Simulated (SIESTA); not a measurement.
**SnSb (Stistaite) under changes of volume**

One of the cells (29.278 Å³/atom); the others are scaled copies at fixed shape and fractional positions:

```
CELL_PARAMETERS angstrom
2.16768 1.25151 3.59742
-2.16768 1.25151 3.59742
0.00000 -2.50302 3.59742
ATOMIC_POSITIONS crystal
Sb 0.50000 0.50000 0.50000
Sn 0.00000 0.00000 0.00000
```

```yaml
Program: SIESTA 5.4.2
Functional: PBE
Potentials_or_basis: PseudoDojo 0.4 standard (PBE files)
Basis: DZP (energy shift 0.002 Ry)
Grid_cutoff: 500 Ry
Energy_shift: 0.002 Ry
k_mesh: 8 × 8 × 8
Occupations: fermi-dirac, width 0.05 eV
Spin: no spin polarisation
```

| volume (Å³/atom) | energy over the lowest point (meV/atom) | pressure (GPa) |
| --- | --- | --- |
| 26.982 | 74.16 | 7.8 |
| 27.556 | ? | ? |
| 28.130 | 30.14 | 4.6 |
| 29.278 | 7.44 | 2.1 |
| 29.852 | 1.85 | 1.1 |
| 30.426 | 0.00 | 0.1 |

**Question.** What does the run at 27.556 Å³/atom give?

**Answer.** Energy over the lowest point 49.32 meV/atom; pressure 6.1 GPa.

Worked out: A Birch-Murnaghan fit of order 3 (a polynomial in V^(-2/3)) to the other rows has its minimum at 30.54 Å³/atom, just outside them, with B0 = V·E''(V) = 40 GPa (rough, since the energies scatter) at fixed shape and positions, which overstates the stiffness. It gives 49.11 meV/atom at 27.556 Å³/atom, against the run's 49.32, and -dE/dV = 6.1 GPa, against 6.1.

Energies are extrapolated to zero smearing.

Caveats: semicore shells carry a single zeta, which can move pressures by several GPa and volumes by a few percent; the basis of atomic orbitals isn't converged, which shifts pressures, moduli and gaps.

Time and hardware: 6 timed runs behind this (PBE single point; inputs of 2 atoms) took 36 to 41 s of wall time each (median 40 s), on one thread of Arm Neoverse V1. Launch command of the longest: `siesta < SnSb.fdf > SnSb.out 2>&1`. The hosts were shared with other jobs.
